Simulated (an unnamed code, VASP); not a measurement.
# Al36N35 (V_N) in two plane-wave programs

Wanted: the spread between two codes on one cell, functional and k mesh. Of the first pair: The structure shown is the start of the unnamed-code relaxation below; VASP solves that cell, so the two are compared at the walk's first step.

Main program and level: unnamed code; plane waves, with VASP 6.6.1 beside it; r2SCAN.

**1. Set-up**

The cell holds 71 atoms: 36 Al and 35 N. Cell: a = 9.320 Å, b = 9.320 Å, c = 9.957 Å, α = 90.0°, β = 90.0°, γ = 120.0°. It derives from AlN (AlN (P6_3mc)). Nearest the centre at fractional (0.556, 0.444, 0.440): Al14 at 1.87 Å, Al18 at 1.89 Å, Al30 at 1.92 Å, Al17 at 1.93 Å, N65 at 3.03 Å, N55 at 3.04 Å, N67 at 3.05 Å, Al19 at 3.07 Å. The cell carries charge +2.

Structure file:

```xyz
71
Lattice="9.3201 0.0000 0.0000 -4.6600 8.0714 0.0000 0.0000 0.0000 9.9571" Properties=species:S:1:pos:R:3 pbc="T T T"
Al    1.5806    0.9256    2.4548
Al    0.0411    1.7657    4.9693
Al    1.5343    0.8623    7.4332
Al   -0.0418    1.7876    0.0228
Al   -0.0164    3.5857    2.4381
Al   -1.5657    4.5318    4.9657
Al    0.0458    3.6051    7.4728
Al   -1.5729    4.5296    9.9461
Al   -1.5395    6.3031    2.5262
Al   -3.1375    7.2098    4.9923
Al   -1.5169    6.2519    7.4416
Al   -3.1358    7.2063    9.9277
Al    4.6445    0.8937    2.4379
Al    3.0604    1.8126    4.9755
Al    4.6297    0.8622    7.4833
Al    3.0569    1.7922    9.9487
Al    3.1473    3.6023    2.4603
Al    1.5426    4.4492    5.0088
Al    3.0578    3.5896    7.4534
Al    1.5654    4.4381    9.9379
Al    1.5748    6.2329    2.4899
Al    0.0202    7.2156    4.9543
Al    1.5872    6.2413    7.4686
Al    0.0414    7.1824    0.0230
Al    7.7310    0.9317    2.4883
Al    6.1990    1.7478    4.9609
Al    7.7764    0.8547    7.4388
Al    6.2076    1.8239    0.0354
Al    6.2466    3.5902    2.4481
Al    4.6752    4.5030    5.0183
Al    6.2388    3.6300    7.4694
Al    4.6405    4.5282    0.0092
Al    4.6728    6.2510    2.4451
Al    3.1255    7.2204    4.9815
Al    4.6504    6.3139    7.4971
Al    3.1019    7.1910    9.9062
N     1.5941    0.8914    4.4135
N    -0.0370    1.7662    1.9153
N     1.5981    0.8871    9.3836
N     0.0112    1.8370    6.8967
N    -0.0363    3.6049    4.4146
N    -1.5653    4.4685    1.8499
N     0.0348    3.5648    9.3916
N    -1.5487    4.5288    6.8963
N    -1.5840    6.2775    4.3456
N    -3.1040    7.1673    1.8464
N    -1.5558    6.3153    9.3966
N    -3.1565    7.1708    6.8763
N     4.6922    0.8740    4.4158
N     3.1131    1.7636    1.8564
N     4.6151    0.9175    9.3709
N     3.0941    1.7745    6.9188
N     1.5549    4.5307    1.8776
N     3.0850    3.5773    9.4076
N     1.5445    4.4412    6.8503
N     1.5422    6.2566    4.3412
N     0.0212    7.2188    1.8862
N     1.5308    6.3005    9.3252
N     0.0258    7.2046    6.8437
N     7.8003    0.9193    4.3556
N     6.2536    1.7640    1.8933
N     7.8052    0.9023    9.3322
N     6.2414    1.8269    6.8992
N     6.2080    3.6223    4.3498
N     4.6388    4.4432    1.9152
N     6.1988    3.6279    9.3383
N     4.6236    4.5145    6.8586
N     4.6706    6.2840    4.3366
N     3.0725    7.1396    1.9063
N     4.6597    6.2360    9.3362
N     3.1244    7.1291    6.8638
```

**2. The unnamed code: relaxation, r2SCAN**

The unnamed code runs on its default PAW (the set named soft_2) files.

The two programs are compared at the cell with which this relaxation starts, whose forces are those of its first step.

The input, input.yaml:

```yaml
crystal:
  lattice:
    - [9.32008818, 9.0e-08, 0.0]
    - [-4.66004417, 8.07143309, 0.0]
    - [0.0, 0.0, 9.95712071]
  atoms:
    - { symbol: Al, position: [0.22222222, 0.11111111, 0.24960226] }
    - { symbol: Al, position: [0.11111111, 0.22222222, 0.49960226] }
    - { symbol: "N", position: [0.22222222, 0.11111111, 0.44039774] }
    - { symbol: "N", position: [0.11111111, 0.22222222, 0.19039774] }
    - { symbol: Al, position: [0.22222222, 0.11111111, 0.74960226] }
    - { symbol: Al, position: [0.11111111, 0.22222222, 0.99960226] }
    - { symbol: "N", position: [0.22222222, 0.11111111, 0.94039774] }
    - { symbol: "N", position: [0.11111111, 0.22222222, 0.69039774] }
    - { symbol: Al, position: [0.22222222, 0.44444444, 0.24960226] }
    - { symbol: Al, position: [0.11111111, 0.55555556, 0.49960226] }
    - { symbol: "N", position: [0.22222222, 0.44444444, 0.44039774] }
    - { symbol: "N", position: [0.11111111, 0.55555556, 0.19039774] }
    - { symbol: Al, position: [0.22222222, 0.44444444, 0.74960226] }
    - { symbol: Al, position: [0.11111111, 0.55555556, 0.99960226] }
    - { symbol: "N", position: [0.22222222, 0.44444444, 0.94039774] }
    - { symbol: "N", position: [0.11111111, 0.55555556, 0.69039774] }
    - { symbol: Al, position: [0.22222222, 0.77777778, 0.24960226] }
    - { symbol: Al, position: [0.11111111, 0.88888889, 0.49960226] }
    - { symbol: "N", position: [0.22222222, 0.77777778, 0.44039774] }
    - { symbol: "N", position: [0.11111111, 0.88888889, 0.19039774] }
    - { symbol: Al, position: [0.22222222, 0.77777778, 0.74960226] }
    - { symbol: Al, position: [0.11111111, 0.88888889, 0.99960226] }
    - { symbol: "N", position: [0.22222222, 0.77777778, 0.94039774] }
    - { symbol: "N", position: [0.11111111, 0.88888889, 0.69039774] }
    - { symbol: Al, position: [0.55555556, 0.11111111, 0.24960226] }
    - { symbol: Al, position: [0.44444444, 0.22222222, 0.49960226] }
    - { symbol: "N", position: [0.55555556, 0.11111111, 0.44039774] }
    - { symbol: "N", position: [0.44444444, 0.22222222, 0.19039774] }
    - { symbol: Al, position: [0.55555556, 0.11111111, 0.74960226] }
    - { symbol: Al, position: [0.44444444, 0.22222222, 0.99960226] }
    - { symbol: "N", position: [0.55555556, 0.11111111, 0.94039774] }
    - { symbol: "N", position: [0.44444444, 0.22222222, 0.69039774] }
    - { symbol: Al, position: [0.55555556, 0.44444444, 0.24960226] }
    - { symbol: Al, position: [0.44444444, 0.55555556, 0.49960226] }
    - { symbol: "N", position: [0.44444444, 0.55555556, 0.19039774] }
    - { symbol: Al, position: [0.55555556, 0.44444444, 0.74960226] }
    - { symbol: Al, position: [0.44444444, 0.55555556, 0.99960226] }
    - { symbol: "N", position: [0.55555556, 0.44444444, 0.94039774] }
    - { symbol: "N", position: [0.44444444, 0.55555556, 0.69039774] }
    - { symbol: Al, position: [0.55555556, 0.77777778, 0.24960226] }
    - { symbol: Al, position: [0.44444444, 0.88888889, 0.49960226] }
    - { symbol: "N", position: [0.55555556, 0.77777778, 0.44039774] }
    - { symbol: "N", position: [0.44444444, 0.88888889, 0.19039774] }
    - { symbol: Al, position: [0.55555556, 0.77777778, 0.74960226] }
    - { symbol: Al, position: [0.44444444, 0.88888889, 0.99960226] }
    - { symbol: "N", position: [0.55555556, 0.77777778, 0.94039774] }
    - { symbol: "N", position: [0.44444444, 0.88888889, 0.69039774] }
    - { symbol: Al, position: [0.88888889, 0.11111111, 0.24960226] }
    - { symbol: Al, position: [0.77777778, 0.22222222, 0.49960226] }
    - { symbol: "N", position: [0.88888889, 0.11111111, 0.44039774] }
    - { symbol: "N", position: [0.77777778, 0.22222222, 0.19039774] }
    - { symbol: Al, position: [0.88888889, 0.11111111, 0.74960226] }
    - { symbol: Al, position: [0.77777778, 0.22222222, 0.99960226] }
    - { symbol: "N", position: [0.88888889, 0.11111111, 0.94039774] }
    - { symbol: "N", position: [0.77777778, 0.22222222, 0.69039774] }
    - { symbol: Al, position: [0.88888889, 0.44444444, 0.24960226] }
    - { symbol: Al, position: [0.77777778, 0.55555556, 0.49960226] }
    - { symbol: "N", position: [0.88888889, 0.44444444, 0.44039774] }
    - { symbol: "N", position: [0.77777778, 0.55555556, 0.19039774] }
    - { symbol: Al, position: [0.88888889, 0.44444444, 0.74960226] }
    - { symbol: Al, position: [0.77777778, 0.55555556, 0.99960226] }
    - { symbol: "N", position: [0.88888889, 0.44444444, 0.94039774] }
    - { symbol: "N", position: [0.77777778, 0.55555556, 0.69039774] }
    - { symbol: Al, position: [0.88888889, 0.77777778, 0.24960226] }
    - { symbol: Al, position: [0.77777778, 0.88888889, 0.49960226] }
    - { symbol: "N", position: [0.88888889, 0.77777778, 0.44039774] }
    - { symbol: "N", position: [0.77777778, 0.88888889, 0.19039774] }
    - { symbol: Al, position: [0.88888889, 0.77777778, 0.74960226] }
    - { symbol: Al, position: [0.77777778, 0.88888889, 0.99960226] }
    - { symbol: "N", position: [0.88888889, 0.77777778, 0.94039774] }
    - { symbol: "N", position: [0.77777778, 0.88888889, 0.69039774] }
  host:
    repeats: [3, 3, 2]
    atoms:
      - { symbol: Al, position: [0.66666667, 0.33333333, 0.49920451] }
      - { symbol: Al, position: [0.33333333, 0.66666667, 0.99920451] }
      - { symbol: "N", position: [0.66666667, 0.33333333, 0.88079549] }
      - { symbol: "N", position: [0.33333333, 0.66666667, 0.38079549] }
total_charge: 2
basis:
  ecutwfc: 500
  xc_grid: 2
hamiltonian:
  xc: r2scan
kpoints:
  mp_grid: { grid: [1, 1, 1], shift: [0.25, 0.25, 0.25] }
magnetization:
  spin_polarized: true
  initial_magnetization: 1
  spin_locking: { lock_magnetization: hard }
scf:
  occupations: { method: fixed }
  max_iter: 60
output:
  forces: true
  charged_corrections:
    epsilon: [4.48, 4.48, 4.71]
    static_epsilon: [8.13, 8.13, 9.66]
    defect_position: [0.555556, 0.444444, 0.440398]
relax:
  f_tol: 0.02
  max_steps: 80
  random_displacement: { amplitude: 0.05, seed: 6719 }
checkpoint:
  write: "../qp2_M1.relax.run"
  compress: false
  write_wavefunctions: true
  write_every: 100000
```

The run is started by

```console
> dft run input.yaml --threads 4 --pin off --max-ram 7536MiB --backend cpu --events-out ev --progress --plain --runs-dir out
```

Numbers of over 12 decimals in the logs are rounded to 6 here.

What it wrote:

```text
Warning: This run holds its total moment fixed (magnetization.spin_locking.lock_magnetization: hard) and mixes its density by anderson or broyden (scf.mixing.algorithm, typed or taken by auto). Slabs with a fixed moment have converged under broyden above another state at the same moment, at the default mixing steps and at smaller ones, and under scf.lower_state_search: standard, light or off a state that such a mixer [...]
Engine: dft, aarch64-unknown-linux-gnu
Pseudopotentials: kind: paw
Pseudopotential: Al, paw, valence charge 3, recommended cutoff 500 eV (meta_gga), Al.paw
Pseudopotential: N, paw, valence charge 5, recommended cutoff 500 eV (meta_gga), N.paw
Functional definition: r2SCAN
  parameter k0 = 0.174
  parameter k1 = 0.065
  parameter a1 = 4.9479
  exchange = r2scan_x(k0 = k0, k1 = k1, a1 = a1)
  correlation = r2scan_c
Crystal: 71 atoms, lattice volume = 749.039 Å³
Basis set: ecut = 500 eV, 18913 PW (Γ), exchange–correlation on 144×144×150 points (8 copies of the dense FFT grid, shifted against one another)
Bands: 212, of which v1, the nominal top of the filled ones, is band 141 counted from 1 (140 counted from 0)
Symmetry: 1 space group operations
k-points: 1
Non-local potential: Al, projectors of the file, l = 0: 2, l = 1: 2, l = 2: 1
Non-local potential: N, projectors of the file, l = 0: 2, l = 1: 2, l = 2: 1
PAW form: soft (Blöchl's): semilocal exchange-correlation on the pseudo side does not see the compensation charge
PAW frozen core: Al, regenerated for the run's functional (the file was generated under x = pbe(κ = 0.804, μ = 0.219515), c = pbe(β = 0.066725))
PAW frozen core: N, regenerated for the run's functional (the file was generated under x = pbe(κ = 0.804, μ = 0.219515), c = pbe(β = 0.066725))
PAW one-centre angular grid: Al, 302 points (default); XC on 160 Gauss nodes
PAW one-centre angular grid: N, 302 points (default); XC on 160 Gauss nodes
Initial density: superposition of atomic densities (chi_scale 0.1, normalization cell, long waves kept (reshape's long-wave potential 0.20 eV rms))
Starting moments: Σ|m| = 1 μB on 71 of 71 sites
Initial wavefunctions: pseudopotential atomic-orbital guess
Functional: x = r2scan, c = r2scan; τ floored in thin density (d = 2e-4 eV/Å³)
SCF iter   1: F=—  HF=-33093.620331 eV  |F-HF|=—  |Δ(HF+E_count)|=         —  Δρ=7.12e-2 (↑7.04e-2 ↓7.12e-2)  dr2=1.91e2  dr2_τ=5.34e0  dr2_m=6.25e-2  M=1.000 μB ∫|m|=1.010 μB  β_m=1.20  ethr=3.10e-3  ⟨swp⟩=4.0  Hψ=1326  notcnv=0  defer=136
preconditioner: auto → Resta (q_TF=auto, 2.317 Å⁻¹)  ε∞=3.3  [insulator: Δε(μ)=2.336 eV  Ē_g=15.149 eV  n_scr=144 (ndim 8)  ℏωp=22.7 eV  f_vac=0.000  ε∞_Penn≈3.3]
spin=Collinear: Resta preconditioning applied to the charge; magnetization (m = ρ↑ − ρ↓) channel mixes plain (no charge-response kernel on spin).
SCF iter   2: F=—  HF=-33054.951784 eV  |F-HF|=—  |Δ(HF+E_count)|=    3.87e1  Δρ=3.56e-2 (↑3.56e-2 ↓3.53e-2)  dr2=4.97e1  dr2_τ=4.82e-1  dr2_m=1.77e-3  M=1.000 μB ∫|m|=1.077 μB  β_m=1.20  ethr=3.10e-3  ⟨swp⟩=3.0  Hψ=735  notcnv=0  defer=137  κ⁻¹=1.0e0(r=1)
SCF iter   3: F=—  HF=-33049.229089 eV  |F-HF|=—  |Δ(HF+E_count)|=    5.72e0  Δρ=1.77e-2 (↑1.77e-2 ↓1.77e-2)  dr2=5.85e0  dr2_τ=6.43e-2  dr2_m=1.74e-3  M=1.000 μB ∫|m|=1.126 μB  β_m=1.20  ethr=3.10e-3  ⟨swp⟩=3.0  Hψ=660  notcnv=0  defer=136  κ⁻¹=6.2e-2(r=2)
SCF iter   4: F=—  HF=-33049.861011 eV  |F-HF|=—  |Δ(HF+E_count)|=   6.32e-1  Δρ=1.22e-2 (↑1.20e-2 ↓1.22e-2)  dr2=2.27e0  dr2_τ=3.32e-2  dr2_m=2.42e-3  M=1.000 μB ∫|m|=1.144 μB  β_m=1.20  ethr=2.08e-3  ⟨swp⟩=2.0  Hψ=446  notcnv=0  defer=137  κ⁻¹=5.5e-3(r=3)
SCF iter   5: F=—  HF=-33050.188733 eV  |F-HF|=—  |Δ(HF+E_count)|=   3.28e-1  Δρ=4.51e-3 (↑1.89e-3 ↓4.51e-3)  dr2=8.05e-1  dr2_τ=2.33e-3  dr2_m=1.98e-2  M=1.000 μB ∫|m|=1.259 μB  β_m=1.20  ethr=8.07e-4  ⟨swp⟩=2.5  Hψ=510  notcnv=0  defer=136  κ⁻¹=3.2e-4(r=4)
SCF iter   6: F=—  HF=-33050.101019 eV  |F-HF|=—  |Δ(HF+E_count)|=   8.77e-2  Δρ=4.80e-3 (↑1.90e-3 ↓4.80e-3)  dr2=7.72e-1  dr2_τ=3.80e-3  dr2_m=3.02e-2  M=1.000 μB ∫|m|=1.310 μB  β_m=1.20  ethr=2.87e-4  ⟨swp⟩=2.5  Hψ=580  notcnv=0  defer=139  κ⁻¹=7.7e-5(r=5)
SCF iter   7: F=—  HF=-33050.141581 eV  |F-HF|=—  |Δ(HF+E_count)|=   4.06e-2  Δρ=4.94e-3 (↑1.83e-3 ↓4.94e-3)  dr2=8.13e-1  dr2_τ=3.87e-3  dr2_m=3.22e-2  M=1.000 μB ∫|m|=1.293 μB  β_m=1.20  ethr=2.75e-4  ⟨swp⟩=2.0  Hψ=474  notcnv=0  defer=138  κ⁻¹=5.7e-6(r=6)
[...]
k-point 0 ↓: bands = [... 137 lower, 6.4247, 6.4882, 6.5765, 8.8760, 11.7634, 11.9288, 12.0102, 12.6838, ... 67 higher]
--- Relaxed structure (9 steps of the walk, 9 accepted, 0 SCFs on fresh bases) ---
  F+E_penalty+E_count = -33053.55313976 eV   max|allowed force component| = 3.485e-3 eV/Å
  atoms:
    - { symbol: Al, position: [0.220807, 0.110991, 0.248232] }
    - { symbol: Al, position: [0.109799, 0.221750, 0.500545] }
    - { symbol: N, position: [0.222574, 0.112467, 0.439588] }
    - { symbol: N, position: [0.111564, 0.222504, 0.190324] }
    - { symbol: Al, position: [0.219324, 0.110349, 0.750835] }
    - { symbol: Al, position: [0.110379, 0.222203, 0.999747] }
    - { symbol: N, position: [0.221247, 0.111023, 0.940068] }
    - { symbol: N, position: [0.111215, 0.222320, 0.690006] }
    - { symbol: Al, position: [0.220858, 0.443728, 0.248124] }
    - { symbol: Al, position: [0.111675, 0.556560, 0.499562] }
    - { symbol: N, position: [0.222588, 0.444061, 0.439509] }
    - { symbol: N, position: [0.111363, 0.555663, 0.190677] }
    - { symbol: Al, position: [0.219375, 0.442904, 0.750837] }
    - { symbol: Al, position: [0.111522, 0.556499, 0.999889] }
    - { symbol: N, position: [0.221251, 0.444687, 0.940026] }
    - { symbol: N, position: [0.111408, 0.555693, 0.689183] }
    - { symbol: Al, position: [0.222420, 0.778143, 0.248743] }
    - { symbol: Al, position: [0.111520, 0.889024, 0.499414] }
    - { symbol: N, position: [0.222236, 0.778322, 0.440020] }
    - { symbol: N, position: [0.111378, 0.889196, 0.190681] }
    - { symbol: Al, position: [0.222403, 0.778170, 0.750024] }
    - { symbol: Al, position: [0.111532, 0.889032, 0.999920] }
    - { symbol: N, position: [0.222209, 0.778360, 0.940269] }
    - { symbol: N, position: [0.111413, 0.889144, 0.689123] }
    - { symbol: Al, position: [0.556787, 0.111047, 0.248165] }
    - { symbol: Al, position: [0.433489, 0.200566, 0.506630] }
    - { symbol: N, position: [0.556335, 0.112724, 0.439488] }
    - { symbol: N, position: [0.443564, 0.220230, 0.189741] }
    - { symbol: Al, position: [0.557578, 0.110459, 0.750796] }
    - { symbol: Al, position: [0.441888, 0.217382, 0.996154] }
    - { symbol: N, position: [0.555777, 0.111088, 0.940021] }
    - { symbol: N, position: [0.445170, 0.223474, 0.691282] }
    - { symbol: Al, position: [0.555736, 0.444846, 0.209090] }
    - { symbol: Al, position: [0.433848, 0.566738, 0.506710] }
    - { symbol: N, position: [0.443616, 0.556907, 0.189533] }
    - { symbol: Al, position: [0.555712, 0.444851, 0.752480] }
    - { symbol: Al, position: [0.441954, 0.558604, 0.996066] }
    - { symbol: N, position: [0.555544, 0.445020, 0.945902] }
    - { symbol: N, position: [0.445258, 0.555342, 0.691447] }
    - { symbol: Al, position: [0.556822, 0.779692, 0.248120] }
    - { symbol: Al, position: [0.444002, 0.888877, 0.499562] }
    - { symbol: N, position: [0.556494, 0.777982, 0.439496] }
    - { symbol: N, position: [0.444907, 0.889190, 0.190682] }
    - { symbol: Al, position: [0.557668, 0.781210, 0.750849] }
    - { symbol: Al, position: [0.444064, 0.889052, 0.999890] }
    - { symbol: N, position: [0.555891, 0.779321, 0.940054] }
    - { symbol: N, position: [0.444862, 0.889170, 0.689187] }
[...]
- { symbol: N, position: [0.888911, 0.111643, 0.439823] }
[...]
- { symbol: Al, position: [0.889523, 0.443780, 0.248165] }
    - { symbol: Al, position: [0.799930, 0.567035, 0.506612] }
    - { symbol: N, position: [0.887821, 0.444217, 0.439482] }
    - { symbol: N, position: [0.780345, 0.557024, 0.189744] }
    - { symbol: Al, position: [0.890119, 0.442978, 0.750799] }
    - { symbol: Al, position: [0.783188, 0.558674, 0.996154] }
    - { symbol: N, position: [0.889472, 0.444768, 0.940029] }
    - { symbol: N, position: [0.777098, 0.555370, 0.691297] }
    - { symbol: Al, position: [0.889582, 0.779757, 0.248233] }
    - { symbol: Al, position: [0.778807, 0.890760, 0.500545] }
    - { symbol: N, position: [0.888088, 0.777979, 0.439595] }
    - { symbol: N, position: [0.778067, 0.888990, 0.190344] }
    - { symbol: Al, position: [0.890209, 0.781231, 0.750825] }
    - { symbol: Al, position: [0.778372, 0.890187, 0.999751] }
    - { symbol: N, position: [0.889548, 0.779316, 0.940074] }
    - { symbol: N, position: [0.778231, 0.889353, 0.690016] }
```

Wall time 4.1 min (4 threads of Arm Neoverse V1, shared host); peak memory 2.6 GiB.

The column dr2 measures how far the density is from self-consistency, as an energy; F and HF (Harris–Foulkes) agree once it is small.

(Part 1 of 2 ends here.)

[Lines on the potential files, build, host, timing and source positions are cut from VASP's logs without a mark.]

[Logs are printed without paths, hosts, clocks, repeated set-up lines and the standing remarks that a program may print on its own settings, such as how far it seeks lower states.]

[Hosts, paths, dates, database ids (printed as entryN), source tags and the programs' standing remarks are cut or masked in the printed files.]

[VASP runs that did not converge can be left out without a line of their own.]
